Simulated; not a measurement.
**Density of states of AgNO₂**

```
Ag N O
1.0
    -1.76400    3.08600    2.59050
     1.76400   -3.08600    2.59050
     1.76400    3.08600   -2.59050
Ag N O
1 1 2
Direct
  0.00000 0.00000 0.00000
  0.44460 0.44460 0.00000
  0.74480 0.57470 0.17010
  0.40460 0.57470 0.82990
```

The cell is COD entry 2105346, as deposited and not checked against the literature; nothing was relaxed.

Computed with DFT, r2SCAN, all-electron LAPW, scalar-relativistic.

The runs use a Γ-centred 10×10×10 k mesh, Fermi–Dirac smearing of 0.02 eV, basis error target 1 meV/atom, no spin polarisation.

(1) Where is the centre of the filled Ag 4d states between -13 eV and the top of the filled states?

(2) Tabulate the density of states.

Answers

(1) -2.13 eV from the valence-band top.

(2) States per eV and cell, averaged over 0.4 eV, from -8.7 to 5.9 eV, with energies (bin centres) from the valence-band top; empty bins are left out. The partial columns, the largest 4 alone, are projections on Löwdin-orthogonalised atomic shells (those that the program's projection atoms carry: the occupied ones and, for some elements, an empty d or f shell; other empty shells have no column), summed over atoms of an element. Weights on diffuse s and p shells depend on that basis and aren't pure angular character.
```csv
E (eV),total,Ag 4d,O 2p,N 2p,Ag 5s
-8.6,0.10,0.00,0.06,0.02,0.01
-8.2,4.92,0.12,2.76,1.23,0.12
-7.8,6.29,0.23,3.18,2.11,0.05
-7.4,3.60,0.06,1.81,1.58,0.00
-7.0,0.08,0.00,0.04,0.04,0.00
-3.8,1.50,0.34,1.12,0.01,0.03
-3.4,4.47,1.47,2.64,0.12,0.18
-3.0,6.37,2.24,3.85,0.11,0.09
-2.6,2.28,1.53,0.56,0.11,0.02
-2.2,8.12,7.30,0.58,0.14,0.03
-1.8,6.87,5.97,0.70,0.08,0.02
-1.4,3.18,1.97,0.98,0.08,0.05
-1.0,3.43,1.83,1.17,0.20,0.07
-0.6,2.15,0.94,0.74,0.17,0.14
-0.2,1.65,0.65,0.61,0.13,0.15
1.8,0.40,0.01,0.17,0.18,0.01
2.2,2.24,0.08,0.99,1.01,0.06
2.6,2.18,0.05,1.00,1.04,0.03
3.0,0.18,0.01,0.09,0.09,0.00
3.8,0.30,0.01,0.03,0.02,0.20
4.2,0.85,0.02,0.10,0.05,0.57
4.6,1.03,0.02,0.13,0.05,0.69
5.0,1.06,0.01,0.14,0.04,0.68
5.4,0.82,0.01,0.08,0.03,0.48
5.8,0.75,0.00,0.06,0.02,0.34
```

The run behind this (4 atoms in its input) needed 15 min on one thread of AMD EPYC 7R13 (Zen 3), with a peak memory of 2.4 GiB. The command was `dft run input.yaml --threads 1 --pin off --max-ram 3072MiB --backend cpu --events-out ev --progress --plain --runs-dir out`. The host was shared, so the time is rough. The program was a development build.
